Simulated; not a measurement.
Space group R-3m:H (No. 166). a = 3.042 Å, b = 3.042 Å, c = 14.805 Å, α = 90.00°, β = 90.00°, γ = 120.00°
```tsv
atom	site	symmetry	x	y	z
Mg	3a	-3m	0.0000	0.0000	0.0000
Zn	3b	-3m	0.6667	0.3333	0.8333
O	6c	3m	0.3333	0.6667	0.9192
```

Equation of state of this MgZnO2 structure (not necessarily the ground state), with shape and atoms relaxed at each volume where symmetry leaves them free. These are results of DFT PBE, scalar-relativistic, plane waves, PAW, not measurements.

Plane waves to 420 eV, a k mesh through Γ of 12×12×12 on the computed 4-atom cell and Gaussian smearing (0.02 eV); no spin polarisation.

```
V (Å³/atom) E − E(largest V) (meV/atom) P (GPa) gap on mesh (eV)
      8.699                        46.30    26.37              3.30
      8.995                         5.36    18.10              3.06
      9.292                       -21.47    11.07              2.83
      9.589                       -36.29     5.09              2.62
      9.885                       -40.85     0.00              2.42
     10.182                       -36.73    -4.36              2.24
     10.478                       -25.14    -8.06              2.06
     10.874                         0.00   -12.17              1.85
```

Problem. Fit a third-order Birch–Murnaghan equation to E(V).

Solution. V0 = 9.88 Å³/atom, B0 = 157 GPa, B0' = 4.3.

Wall times with 4 atoms in the input, where recorded: PBE cell relaxation, 14 s on 4 threads of Arm Neoverse V1; PBE fixed-volume relaxation (7 runs), 33 to 36 s each on one thread (processor not recorded). The times give a sense of scale, and aren't a controlled comparison. Some hosts were shared, and the program was a development build.
